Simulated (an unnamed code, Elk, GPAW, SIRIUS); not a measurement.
12 crystals, 4 set-ups of PBEsol: the equilibrium volume

The same calculation (PBEsol, Γ-centred k mesh with a spacing near 0.25 Å⁻¹, Fermi-Dirac smearing of 0.05 eV, no spin-orbit coupling) was run on each cell with:

- A: unnamed-code LAPW, all-electron LAPW, scalar-relativistic
- B: Elk, APW+lo, large basis, all-electron
- C: GPAW, PAW data sets generated for this functional, cutoffs 600 to 800 eV
- D: SIRIUS, PseudoDojo 0.4.1 PBEsol standard (scalar relativistic), cutoffs 557 to 1254 eV

Volumes are energy minima over scaled cells at fixed shape and fractions. Among the elements in a form other than the usual one at room conditions: Pb, Sb, Pt, Bi, Al, As, Sn. Not every cell is the stable form of its formula. Spin polarisation and spin-orbit coupling are off unless named.

| crystal | A (Å³/atom) | B (Å³/atom) | C (Å³/atom) | D (Å³/atom) |
| --- | --- | --- | --- | --- |
| Pb (P6_3/mmc, 2 atoms) | 29.977 | 30.007 | ? | 30.008 |
| Sb (Fm-3m) | 26.150 | 26.153 | 26.011 | 26.192 |
| RhAl (Pm-3m) | 13.120 | 13.123 | 13.242 | 13.128 |
| Pt (Im-3m) | 15.193 | 15.199 | ? | 15.167 |
| Bi (Im-3m) | 30.045 | 30.083 | 29.980 | 30.083 |
| TaN (P-6m2, 2 atoms) | 10.629 | 10.629 | 10.644 | 10.619 |
| Al (P6_3/mmc, 2 atoms) | 16.383 | 16.385 | 16.418 | 16.358 |
| As (Pm-3m) | 19.417 | 19.418 | 19.438 | 19.424 |
| TiAl (Pm-3m) | 15.726 | 15.727 | 15.793 | 15.728 |
| PtAl (Pm-3m) | 14.331 | 14.338 | 14.373 | 14.316 |
| PdCu (Pm-3m) | 12.991 | 12.987 | ? | 12.983 |
| Sn (I4/mmm, 1 atom) | 26.313 | 26.313 | 26.205 | 26.368 |

Q: Estimate what C gave in the places left open.

A: In the rows shown C lies +0.14 % from the mean of the all-electron results in the median. The runs gave Pb 29.779 Å³/atom (-0.71 %); Pt 15.168 Å³/atom (-0.18 %); PdCu 13.085 Å³/atom (+0.74 %). The figures use the values as printed, and the reference carries errors of its own.

Wall times: PBEsol equation of state in the unnamed code (12 runs), 18 s to 3.5 min each on one thread. They ran on various AMD EPYC, Arm Neoverse and Intel Xeon processors. The hosts were shared, and the unnamed code was a development build.
